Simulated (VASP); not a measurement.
# GaAs: phonons with PBEsol

GaAs:

```xyz
4
Lattice="3.9936 0.0000 0.0000 -1.9968 3.4586 0.0000 0.0000 0.0000 6.5861" Properties=species:S:1:pos:R:3 pbc="T T T"
As    1.9968    1.1529    5.7564
As    0.0000    2.3057    2.4633
Ga    1.9968    1.1529    3.2929
Ga    0.0000    2.3057    6.5860
```

Measurements of this composition are mostly on another form, of space group No. 216.

```json
{
 "Program": "VASP 6.6.1",
 "Task": "phonons",
 "Functional": "PBEsol",
 "Potentials or basis": "VASP PAW PBE potentials, release 64 (As, Ga_d)",
 "Cutoff": "600 eV",
 "k mesh": "6 × 6 × 3",
 "Occupations": "fermi-dirac, width 0.05 eV",
 "Spin": "no spin polarisation",
 "Further INCAR settings": "ALGO = Fast; EDIFF = 1e-08; IBRION = 6; POTIM = 0.015; NSW = 1"
}
```

```json
{"Relaxed volume": "22.68 Å³/atom", "Relaxed cell": "a = 3.991 Å, b = 3.991 Å, c = 6.577 Å, α = 90.00°, β = 90.00°, γ = 120.00°", "Space group after relaxing (to 0.05 Å)": "P6_3mc (No. 186)", "Highest phonon frequency at Γ, LO-TO splitting left out": "264 cm⁻¹"}
```

The path:
```
step  energy change (eV)  largest force (eV/Å)  pressure (GPa)  volume (Å³)
   1              0.0000                0.0105           -0.17        90.97
   2             -0.0001                0.0072            0.07        90.65
   3             -0.0002                0.0020            0.00        90.74
```

Final structure:
```
CELL_PARAMETERS angstrom
3.99137 0.00000 0.00000
-1.99568 3.45663 0.00000
0.00000 0.00000 6.57686
ATOMIC_POSITIONS crystal
As 0.66667 0.33333 0.87396
As 0.33333 0.66667 0.37396
Ga 0.66667 0.33333 0.50004
Ga 0.33333 0.66667 0.00004
```

Phonon frequencies in cm⁻¹ (negative: imaginary):
```
              q point                              frequencies
(0.000, 0.000, 0.000)  0 0 0 53 53 202 231 252 252 262 264 264
```

Wall time 8.2 min on 1 thread of Intel(R) Xeon(R) Platinum 8375C CPU @ 2.90GHz (Ice Lake) (shared host), peak memory 0.41 GiB.

Caveat: the PAW data sets were made with another functional, which shifts forces and pressure a little.
